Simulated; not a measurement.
# CaCl2 (Hydrophilite) (Pnnm): notebook

The runs below take CaCl2 (Hydrophilite) through band structure, with r2SCAN, LDA, PBE, PBEsol.

All numbers are computed with an electronic-structure code; they aren't measurements. Logs are shortened: lines on timing, memory, paths and dates and some standing lists are left out, and cuts for length are marked.

## Step 1: Starting point

It takes space group Pnnm (No. 58, orthorhombic). The conventional cell has a = 6.240 Å, b = 6.430 Å, c = 4.200 Å, α = 90.00°, β = 90.00°, γ = 90.00°. Ca (site symmetry 2/m) is surrounded by 6 Cl at 2.70 to 2.77 Å. Around Cl (site symmetry m) lie 3 Ca at 2.70 to 2.77 Å.

## Step 2: Band structure, r2SCAN

input.yaml

```yaml
crystal:
  lattice:
    - [6.24, 0.0, 0.0]
    - [0.0, 6.43, 0.0]
    - [0.0, 0.0, 4.2]
  atoms:
    - { symbol: Ca, position: [0.5, 0.5, 0.5] }
    - { symbol: Ca, position: [0.0, 0.0, 0.0] }
    - { symbol: Cl, position: [0.225, 0.825, 0.5] }
    - { symbol: Cl, position: [0.775, 0.175, 0.5] }
    - { symbol: Cl, position: [0.725, 0.675, 0.0] }
    - { symbol: Cl, position: [0.275, 0.325, 0.0] }
hamiltonian:
  xc: r2scan
  pseudopotentials: { kind: paw }
kpoints:
  mp_grid: { grid: [5, 4, 6] }
  band_path:
    path:
      - [[0.0, 0.0, 0.0], [0.0, 0.0, 0.5], [0.5, 0.0, 0.5], [0.5, 0.0, 0.0], [0.0, 0.0, 0.0], [0.0, 0.5, 0.0], [0.0, 0.5, 0.5], [0.5, 0.5, 0.5], [0.5, 0.5, 0.0], [0.0, 0.5, 0.0]]
      - [[0.5, 0.0, 0.0], [0.5, 0.5, 0.0]]
      - [[0.0, 0.5, 0.5], [0.0, 0.0, 0.5]]
      - [[0.5, 0.0, 0.5], [0.5, 0.5, 0.5]]
    npoints: 14
scf:
  occupations: { method: fermi_dirac, width: 0.05 }
  n_extra_bands: 15
output:
  forces: true
  stress: true
  eigenvalues: true
  fatbands: true
  write_density: true
  write_potential: true
  elf: true
  volumetric_format: npy
```

Potentials or basis: built-in PAW.

On the command line:

```sh
dft run input.yaml --threads 2 --pin off --max-ram 5632MiB --backend cpu --events-out ev --progress --plain --runs-dir out
```

Output:

```text
Warning: RAYON_NUM_THREADS=2 ignored (pool sized by the plan → 2); use --threads N
scf.n_extra_bands = 15 over 24 filled bands (N_el = 48.0): the run solves 39 bands
Engine: dft, x86_64-unknown-linux-gnu
Pseudopotentials: kind: paw
Pseudopotential: Ca, paw, valence charge 10, recommended cutoff 500 eV (meta_gga), Ca.paw
Pseudopotential: Cl, paw, valence charge 7, recommended cutoff 500 eV (meta_gga), Cl.paw
Functional definition: r2SCAN
  parameter k0 = 0.174
  parameter k1 = 0.065
  parameter a1 = 4.9479
  exchange = r2scan_x(k0 = k0, k1 = k1, a1 = a1)
  correlation = r2scan_c
Crystal: 6 atoms, lattice volume = 168.517 Å³
Basis set: ecut = 500 eV, 4275 PW (Γ), exchange–correlation on 192×192×128 points (64 copies of the dense FFT grid, shifted against one another)
Bands: 39, of which v1, the nominal top of the filled ones, is band 24 counted from 1 (23 counted from 0)
Symmetry: 8 space group operations
Space group: Pnnm (ITA 58), of the structure as read, at distance tolerance 5.5e-5 Å
k-points: 36 of 120
Non-local potential: Ca, projectors of the file, l = 0: 3, l = 1: 2, l = 2: 2
Non-local potential: Cl, projectors of the file, l = 0: 2, l = 1: 2, l = 2: 2
PAW form: soft (Blöchl's): semilocal exchange-correlation on the pseudo side does not see the compensation charge
PAW frozen core: Ca, regenerated for the run's functional (the file was generated under x = pbe(κ = 0.804, μ = 0.2195149727645171), c = pbe(β = 0.06672455060314922))
PAW frozen core: Cl, regenerated for the run's functional (the file was generated under x = pbe(κ = 0.804, μ = 0.2195149727645171), c = pbe(β = 0.06672455060314922))
PAW one-centre angular grid: Ca, 302 points (default); XC on 160 Gauss nodes
PAW one-centre angular grid: Cl, 302 points (default); XC on 160 Gauss nodes
Initial density: superposition of atomic densities (neutral atoms: chi_scale 0, normalization atom), corrected by the library's trained network
Initial wavefunctions: pseudopotential atomic-orbital guess
Functional: x = r2scan, c = r2scan; τ floored in thin density (d = 2e-4 eV/Å³)
SCF iter   1: F=—  HF=-7993.762491 eV  |F-HF|=—  |Δ(HF+E_count)|=         —  Δρ=4.71e-3  dr2=2.58e-2  dr2_τ=1.31e-2  ethr=1.77e-3  ⟨swp⟩=8.8  Hψ=8361  notcnv=0  defer=20
preconditioner: auto → Resta (q_TF=auto, 2.213 Å⁻¹)  ε∞=2.6  [insulator: Δε(μ)=6.063 eV  Ē_g=12.657 eV  σ=0.050 eV  W_gap=1.00  n_scr=34 (ndim 8)  ℏωp=16.2 eV  f_vac=0.075  D(μ)=0.00/eV (n_scr^D=0)  ε∞_Penn≈2.6]
SCF iter   2: F=—  HF=-7993.842004 eV  |F-HF|=—  |Δ(HF+E_count)|=   7.95e-2  Δρ=2.35e-3  dr2=5.99e-3  dr2_τ=2.01e-4  ethr=5.38e-5  ⟨swp⟩=2.0  Hψ=2727  notcnv=0  defer=297
SCF iter   3: F=—  HF=-7993.841049 eV  |F-HF|=—  |Δ(HF+E_count)|=   9.55e-4  Δρ=3.60e-4  dr2=3.43e-4  dr2_τ=3.20e-5  ethr=1.25e-5  ⟨swp⟩=2.0  Hψ=2142  notcnv=0  defer=297
SCF iter   4: F=—  HF=-7993.841031 eV  |F-HF|=—  |Δ(HF+E_count)|=   1.80e-5  Δρ=1.11e-4  dr2=2.35e-5  dr2_τ=6.62e-6  ethr=7.14e-7  ⟨swp⟩=2.8  Hψ=2285  notcnv=0  defer=297
SCF iter   5: F=—  HF=-7993.841140 eV  |F-HF|=—  |Δ(HF+E_count)|=   1.10e-4  Δρ=3.68e-5  dr2=2.00e-6  dr2_τ=1.42e-7  ethr=4.90e-8  ⟨swp⟩=2.2  Hψ=2021  notcnv=0  defer=297
SCF iter   6: F=-7993.841141 eV  HF=-7993.841141 eV  |F-HF|=2.59e-8  |Δ(HF+E_count)|=   6.26e-7  Δρ=4.74e-6  dr2=5.31e-8  dr2_τ=3.14e-9  ethr=2.08e-10  ⟨swp⟩=13.8  Hψ=10862  notcnv=0
SCF 1 converged in 6 iterations: F = -7993.841141 eV  dr2 = 5.31e-8
NSCF: frozen V_eff on 172 k-points
SCF converged after 6 iterations
Free energy (F): -7993.841141 eV
Harris-Foulkes:  -7993.841141 eV  (|F-HF|=2.59e-8)
Internal energy: -7993.841141 eV  (E = F + TS)
E sigma→0 (E₀):  -7993.841141 eV
Fermi energy:    4.345876 eV
--- Per-component energies (eV) ---
  E_band       = -469.678529
  E_kinetic    = 1200.010836
  E_local      = -2784.736571  (includes V_loc(G=0)·N_el)
  E_nonlocal   = 238.901675
  E_hartree    = 928.800969
  E_xc         = -692.067480
  E_vxc        = -929.737814  (∫ρ·V_xc dr)
  E_paw        = -4393.804658  (= ΣΔE_a)
  E_vpaw       = -103.811709  (= ΣTr[D̂ρ^β])
  E_aug_tail   = 0.000142  (compensation charges beyond the density's cutoff)
  E_vtau       = 52.086270  (kinetic-family band-sum trace: ∫τ·v_τ [+ j·A + Jᵃ·Aᵃ] dr)
  E_ewald      = -2489.959095
  E_core_change = -0.986958  (= ΣΔE_core)
  E_smearing   = -0.000000  (= −TS)
  E_closure    = -0.000000  (closes the sum)
  Σ components = -7993.841141   (vs F -7993.841141, Δ=0.00e0)
--- Forces (eV/Å), atoms counted from 1 ---
  atom   1  Ca     0.00000000     0.00000000     0.00000000
  atom   2  Ca    -0.00000000     0.00000000     0.00000000
  atom   3  Cl    -0.11762158     0.12634122     0.00000000
  atom   4  Cl     0.11762158    -0.12634122     0.00000000
  atom   5  Cl    -0.11762158    -0.12634122     0.00000000
  atom   6  Cl     0.11762158     0.12634122     0.00000000
  max |Σ_I F_I| component: 5.55e-17 eV/Å
--- Stress (GPa, compression-positive) ---
        0.182954       0.000000       0.000000
        0.000000       0.493642       0.000000
        0.000000       0.000000      -0.610095
  P = ⅓ Tr σ = 0.0222 GPa (0.222 kbar)
--- Band table (eV; the first three rows and the last of 36) ---
  k-point 0: bands = ["-38.4958", "-38.4945", "-18.6887", "-18.6870", "-18.6337", "-18.6322", "-18.6152", "-18.6087", "-12.3161", "-11.9108", "-11.7926", "-11.7801", "-1.3871", "-0.4541", "-0.4268", "-0.1003", "0.1249", "0.1381", "0.1735", "0.1993", "0.8878", "1.1674", "1.1790", "1.3250", "7.2988", "7.5421", "8.0415", "8.2334", "8.3683", "8.3993", "8.9448", "9.5190", "9.6214", "9.9217", "10.1531", "10.1574", "10.9461", "12.0129", "12.5392"]
  k-point 1: bands = ["-38.4951", "-38.4940", "-18.6807", "-18.6785", "-18.6363", "-18.6337", "-18.6317", "-18.6310", "-12.2462", "-11.8924", "-11.8074", "-11.7965", "-1.2588", "-0.4284", "-0.3103", "-0.1986", "-0.0641", "0.0082", "0.2529", "0.3403", "0.5516", "1.0620", "1.0827", "1.2248", "7.6207", "7.9786", "8.1268", "8.2631", "8.2790", "8.4052", "9.0441", "9.4232", "9.8626", "9.8713", "10.5779", "10.6002", "10.8835", "11.8891", "12.5651"]
  k-point 2: bands = ["-38.4937", "-38.4930", "-18.6778", "-18.6752", "-18.6633", "-18.6604", "-18.6347", "-18.6320", "-12.0845", "-11.8768", "-11.8366", "-11.8303", "-0.9424", "-0.4215", "-0.3825", "-0.2301", "-0.0693", "-0.0636", "0.0284", "0.3243", "0.3396", "0.8727", "0.8733", "0.9250", "8.1726", "8.2099", "8.2267", "8.3324", "8.6570", "8.7987", "9.1689", "9.5870", "9.8160", "9.8543", "10.3391", "11.8014", "11.9832", "12.0835", "12.3294"]
  k-point 35: bands = ["-38.4928", "-38.4928", "-18.6990", "-18.6990", "-18.6502", "-18.6502", "-18.6355", "-18.6355", "-11.9073", "-11.9073", "-11.8757", "-11.8757", "-1.0223", "-1.0223", "-0.5881", "-0.5881", "0.1015", "0.1015", "0.2633", "0.2633", "0.8988", "0.8988", "1.0159", "1.0159", "8.0082", "8.0082", "8.3830", "8.3830", "8.9530", "8.9530", "9.5521", "9.5521", "9.7267", "9.7267", "10.4448", "10.4448", "10.7188", "10.7188", "13.1351"]
```

Run time: 2.3 min. Hardware: 2 threads of Intel Xeon at 2.50GHz (Skylake/Cascade Lake), shared host; peak memory 1.2 GiB.

Results:

| Property | Result |
| --- | --- |
| Free energy | -7993.8411 eV |
| Pressure | 0.0 GPa |
| Largest force | 0.173 eV/Å |
| Band gap on the k mesh | 5.97 eV, direct |
| Band gap along the path | 5.97 eV, direct |

Forces in eV/Å, atoms in the order of the input:
```
Ca   0.000  0.000  0.000
Ca   0.000  0.000  0.000
Cl  -0.118  0.126  0.000
Cl   0.118 -0.126  0.000
Cl  -0.118 -0.126  0.000
Cl   0.118  0.126  0.000
```

Levels at the corners of the path, in eV from the valence-band top:
```
point  band 20  band 21  band 22  band 23  band 24  band 25  band 26  band 27  band 28  band 29
    Γ    -1.13    -0.44    -0.16    -0.15     0.00     5.97     6.22     6.72     6.91     7.04
    X    -1.05    -0.84    -0.84    -0.53    -0.53     7.04     7.04     7.07     7.07     7.38
    S    -1.23    -0.72    -0.72    -0.33    -0.33     6.49     6.49     7.32     7.32     7.75
    Y    -1.11    -0.75    -0.75    -0.16    -0.16     6.45     6.45     7.27     7.27     7.36
    Γ    -1.13    -0.44    -0.16    -0.15     0.00     5.97     6.22     6.72     6.91     7.04
    Z    -1.09    -0.79    -0.79    -0.27    -0.27     6.40     6.40     7.28     7.28     7.33
    U    -1.25    -0.54    -0.54    -0.47    -0.47     6.22     6.22     7.31     7.31     7.77
    R    -1.04    -0.41    -0.41    -0.30    -0.30     6.87     6.87     6.89     6.89     7.62
    T    -0.80    -0.62    -0.62    -0.55    -0.55     6.30     6.30     7.05     7.05     7.47
    Z    -1.09    -0.79    -0.79    -0.27    -0.27     6.40     6.40     7.28     7.28     7.33
    Y    -1.11    -0.75    -0.75    -0.16    -0.16     6.45     6.45     7.27     7.27     7.36
    T    -0.80    -0.62    -0.62    -0.55    -0.55     6.30     6.30     7.05     7.05     7.47
    U    -1.25    -0.54    -0.54    -0.47    -0.47     6.22     6.22     7.31     7.31     7.77
    X    -1.05    -0.84    -0.84    -0.53    -0.53     7.04     7.04     7.07     7.07     7.38
    S    -1.23    -0.72    -0.72    -0.33    -0.33     6.49     6.49     7.32     7.32     7.75
    R    -1.04    -0.41    -0.41    -0.30    -0.30     6.87     6.87     6.89     6.89     7.62
```

Caveat: the PAW data sets come from PBE, with cores solved anew for the run's functional, which leaves a small shift of forces and pressure.

(Continued in part 2 of 2.)
